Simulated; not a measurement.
**Property card for GeS₂**

These are results of DFT PBE, scalar-relativistic, plane waves, PAW, not measurements.

Cutoff 420 eV; k points 6×6×6 on the computed 6-atom cell (Γ-centred); Gaussian smearing, width 0.02 eV; no spin polarisation.

The structure is relaxed at this level of theory with its symmetry kept. This form isn't the usual stable structure of the compound.

```
CELL_PARAMETERS angstrom
-2.89634 2.89634 4.55457
2.89634 -2.89634 4.55457
2.89634 2.89634 -4.55457
ATOMIC_POSITIONS crystal
Ge 0.00000 0.00000 0.00000
Ge 0.75000 0.25000 0.50000
S 0.37500 0.34889 0.47389
S 0.65111 0.12500 0.02611
S 0.87500 0.90111 0.52611
S 0.09889 0.62500 0.97389
```

```
Space group                                                       : I-42d (No. 122)
Volume per atom                                                   : 25.47 Å³
Formation energy from the elements' standard states (uncorrected) : -0.319 eV/atom
Kohn–Sham band gap                                                : 2.53 eV
Löwdin character of the top 1 eV of the valence band              : S 3p 96 %
Löwdin character of the lowest 1 eV of the conduction band        : S 3p 54 %, Ge 4s 30 %, Ge 4p 7 %, unprojected 5 %
Bader charges (e)                                                 : Ge (2 in the cell) 1.30, S (4 in the cell) -0.65
```

Cost: 1 run of about 2.8 core-minutes, on Arm Neoverse V1 (shared hosts).